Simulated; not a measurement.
Crystal: Fe.

```xyz
2
Lattice="2.4154 0.0000 0.0000 1.2013 2.3587 0.0000 0.0073 -0.0002 4.2731" Properties=species:S:1:pos:R:3 pbc="T T T"
Fe    0.6084    0.5412    1.0683
Fe    3.0155    1.8173    3.2048
```

This isn't the form of Fe at room conditions, which is bcc.

Base run:

```yaml
Program: an electronic-structure code
Functional: PBEsol
Potentials_or_basis: all-electron LAPW, scalar-relativistic
Cutoff: 328 eV (chosen from the basis error)
Basis_error_allowed: 0.001 eV/atom
k_mesh: 12 × 11 × 6
Occupations: fermi-dirac, width 0.05 eV
Spin: collinear spin, ferromagnetic start
Starting_moments: "[3.0, 3.0] μB"
Hubbard_terms: Fe d U = 4 eV
```

Its results: band gap on the k mesh none (metal or under the smearing width); pressure 8.4 GPa; net moment 5.70 μB per cell; site moments Fe +2.90 μB; largest force 0.242 eV/Å.

Q: The run is repeated on the same cell with these changes: hubbard terms from Fe d U = 4 eV to Fe d U = 2 eV. What comes out?

A: Band gap on the k mesh none (metal or under the smearing width); pressure -1.6 GPa; net moment 5.63 μB per cell; site moments Fe +2.87 μB; largest force 0.035 eV/Å.

Caveats: the magnetic state may not be the lowest; U is the effective U less J, on atomic orbitals that reach past the spheres; the U is typed as a test and isn't derived for this compound.

Run times: of two timed runs behind this (inputs of 2 atoms), the shorter took 1.8 min of wall time and the longer 5.5 min, on 2 threads of Intel Xeon 6975P-C (Granite Rapids). Launch command: `dft run input.yaml --threads 2 --pin off --max-ram 6144MiB --backend cpu --events-out ev --progress --plain --runs-dir out`. The hosts were shared, so the times are rough. The program was a development build.
